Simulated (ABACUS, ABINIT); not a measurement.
Given: the input of a run of ABINIT 10.8.3 (patched build) on MnHg. 

run.abi

```
# Pseudopotentials
pp_dirpath "./"
pseudos "Hg.GGA_PBE-JTH.xml, Mn.GGA_PBE-JTH.xml"

# Structure
structure "poscar:POSCAR"
natom 2

# Plane-wave basis
ecut 707.496042 eV
pawecutdg 48.0

# k points
kptopt 1
ngkpt 8 8 8
nshiftk 1
shiftk 0.0 0.0 0.0

# Exchange and correlation
ixc 11

# Bands and occupations
nband 19
occopt 3
tsmear 0.05 eV

# Spin
nsppol 2
spinat
     0.0000000000     0.0000000000     0.0000000000
     0.0000000000     0.0000000000     4.0000000000

# SCF cycle
nstep 100
tolvrs 1.0e-9

# Output
iomode 3
prtwf 0
prteig 0
prtebands 0
enunit 1
prtden 1
prtvha 1
prtvclmb 1
prtpot 1
```

The input POSCAR:

```
MnHg
1.0
    3.3150000000      0.0000000000      0.0000000000
    0.0000000000      3.3150000000      0.0000000000
    0.0000000000      0.0000000000      3.3150000000
Hg Mn
1 1
Direct
    0.0000000000      0.0000000000      0.0000000000  Hg
    0.5000000000      0.5000000000      0.5000000000  Mn
```

Potentials or basis: JTH PAW PBE v2.0.

Run with:

```bash
$ abinit run.abi > log 2>&1
```

Problem. Set up the same calculation for ABACUS 3.10.1. Potentials or basis there: PseudoDojo NC SR 0.4.1 PBE standard, plane waves, cutoff 1320 eV.

Solution. As run (cutoffs and basis follow the program's own potentials, and thresholds, step limits or extra output files can differ):

INPUT

```
INPUT_PARAMETERS
suffix              MnHg
calculation         scf
basis_type          pw
pseudo_dir          ./
symmetry            1
dft_functional      pbe
ecutwfc             97
pseudo_rcut         10
nspin               2
nbands              24
ks_solver           dav
smearing_method     fd
smearing_sigma      0.00367493
scf_thr             1e-08
scf_nmax            100
mixing_type         broyden
mixing_beta         0.4
cal_force           1
cal_stress          1
kpar                4
```

STRU

```
ATOMIC_SPECIES
Hg 200.5920 Hg.upf
Mn 54.9380 Mn.upf

LATTICE_CONSTANT
1.8897261246

LATTICE_VECTORS
3.3150000000 0.0000000000 0.0000000000
0.0000000000 3.3150000000 0.0000000000
0.0000000000 0.0000000000 3.3150000000

ATOMIC_POSITIONS
Direct

Hg
0.0
1
0.0000000000 0.0000000000 0.0000000000 1 1 1 mag 0

Mn
0.0
1
0.5000000000 0.5000000000 0.5000000000 1 1 1 mag 4
```

KPT

```
K_POINTS
0
Gamma
8 8 8 0 0 0
```

Potentials or basis: PseudoDojo NC SR 0.4.1 PBE standard, plane waves.

Launch:

```sh
$ OMP_NUM_THREADS=1 mpirun -np 4 abacus > log
```

Both were run:

|  | ABINIT | ABACUS |
| --- | --- | --- |
| Pressure | 0.9 GPa | 1.1 GPa |
| Net moment | 3.91 μB per cell | 3.95 μB per cell |

The potentials hold 27 and 35 valence electrons a cell.

The magnetic state is the one that the start led to; the real crystal's order can differ.

Pressure is positive in compression.

Wall-clock times with 2 atoms in the input: PBE single point in ABINIT, 88 s on one thread of Intel Xeon Platinum 8559C (Emerald Rapids). The hosts were shared, so the times are rough.
